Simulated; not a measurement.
The system is Sn2Pt.

```
Pt Sn
1.0
     0.00000    3.21250    3.21250
     3.21250    0.00000    3.21250
     3.21250    3.21250    0.00000
Pt Sn
1 2
Cartesian
  0.0000 0.0000 0.0000
  4.8187 4.8187 4.8187
  1.6062 1.6062 1.6062
```

| Quantity | Value |
| --- | --- |
| Program | unnamed code |
| Task | relaxation of cell and atoms |
| Functional | PBE |
| Dispersion | D3(BJ) |
| Potentials or basis | built-in PAW |
| Cutoff | 420 eV (not typed: the program's choice for these potentials) |
| k mesh | 7 × 7 × 7 |
| Occupations | fermi-dirac, width 0.05 eV |
| Spin | no spin polarisation |

At the start: volume 22.10 Å³/atom.

Problem. Where does the relaxation end?

Solution. It ends after 4 steps and the volume is 22.64 Å³/atom (+2.4 %); space group Fm-3m (No. 225, to 0.05 Å).

Step by step:
| step | energy change (eV) | largest force (eV/Å) | volume (Å³) |
| --- | --- | --- | --- |
| 1 | 0.0000 | 0.0000 | 66.31 |
| 2 | -0.0123 | 0.0000 | 68.05 |
| 3 | -0.0124 | 0.0000 | 67.92 |
| 4 | -0.0132 | 0.0000 | 67.92 |

Final structure:
```
Pt Sn
1.0
     0.00000    3.23829    3.23829
     3.23829    0.00000    3.23829
     3.23829    3.23829    0.00000
Pt Sn
1 2
Direct
  0.00000 0.00000 0.00000
  0.75000 0.75000 0.75000
  0.25000 0.25000 0.25000
```

Caveat: the plane-wave basis is chosen anew once the cell has moved, so the energies of steps on either side of that aren't comparable; pairwise dispersion overbinds metals, which lowers pressure and volume.

Time and hardware: a run of the PBE+D3(BJ) cell relaxation behind this (3 atoms in its input) took 7.4 s on one thread of Intel Xeon at 2.3 GHz, with a peak memory of 0.4 GiB. Command: `dft run input.yaml --threads 1 --pin off --max-ram 3584MiB --backend cpu --events-out ev --progress --plain --runs-dir out`. The host was shared with other jobs. The program was a development build.
